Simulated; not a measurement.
EuSi2Pd2:

```
Eu Pd Si
1.0
    -2.11839    2.11839    4.97638
     2.11839   -2.11839    4.97638
     2.11839    2.11839   -4.97638
Eu Pd Si
1 2 2
Cartesian
  0.0000 0.0000 0.0000
  0.0000 2.1184 2.4882
  2.1184 0.0000 2.4882
  0.0000 0.0000 3.7666
  0.0000 0.0000 6.1861
```

The cell is a database's computed one.

Alike in all runs: program unnamed; functional PBEsol; potentials or basis built-in PAW; cutoff 420 eV (not typed: the program's choice for these potentials); k mesh 7 × 7 × 7; occupations fermi-dirac, width 0.05 eV.

Question: Only the start or the spin constraint differs. Which run ends lowest in energy?
A. collinear spin, ferromagnetic start of up to 3.5 μB; fixed moment 3.5
B. collinear spin, ferromagnetic start of up to 10.5 μB; fixed moment 10.5
C. collinear spin, ferromagnetic start of up to 1.8 μB; fixed moment 1.8
D. collinear spin, ferromagnetic start of up to 8.8 μB; fixed moment 8.8
E. collinear spin, ferromagnetic start of up to 7 μB; fixed moment 7
F. collinear spin, ferromagnetic start of up to 5.2 μB; fixed moment 5.2

Answer: E.

```tsv
start	free energy over the lowest (meV/atom)	net moment (μB)	site or absolute moments (μB)	gap
collinear spin, ferromagnetic start of up to 8.8 μB; fixed moment 8.8	105.9	8.80	Eu +6.89; Pd +0.33; Si +0.14	-
collinear spin, program default start; fixed moment 0	1332.6	0.00	-	-
collinear spin, ferromagnetic start of up to 14 μB; fixed moment 14	2104.4	14.00	Eu +7.45; Pd +1.01; Si +0.64	-
collinear spin, ferromagnetic start of up to 7 μB; fixed moment 7	0.0	7.00	Eu +6.64; Pd +0.04; Si +0.01	-
collinear spin, ferromagnetic start of up to 10.5 μB; fixed moment 10.5	430.5	10.50	Eu +7.12; Pd +0.55; Si +0.29	-
collinear spin, ferromagnetic start of up to 5.2 μB; fixed moment 5.2	65.0	5.20	Eu +6.40; Pd -0.26; Si -0.12	-
collinear spin, ferromagnetic start of up to 3.5 μB; fixed moment 3.5	330.6	3.50	Eu +6.12; Pd -0.50; Si -0.24	-
collinear spin, ferromagnetic start of up to 1.8 μB; fixed moment 1.8	826.0	1.80	Eu +3.21; Pd -0.28; Si -0.13	-
```

All polarised runs hold their moment fixed, so the table maps the energy against it. A still lower state may exist.

Caveats: spin-orbit coupling is left out, which moves the levels of the heavy elements; the total moment is fixed, so each spin has its own Fermi level; without U or exact exchange the f levels are misplaced, which can close gaps and shift moments and volumes.

Timing: 8 timed runs behind this (PBEsol single point; inputs of 5 atoms) needed 7.3 to 60 s of wall time each (median 8.6 s), on 2 threads of Intel Xeon 6975P-C (Granite Rapids). Launch command: `dft run input.yaml --threads 2 --pin off --max-ram 5632MiB --backend cpu --events-out ev --progress --plain --runs-dir out`. The hosts were shared, and the program was a development build.
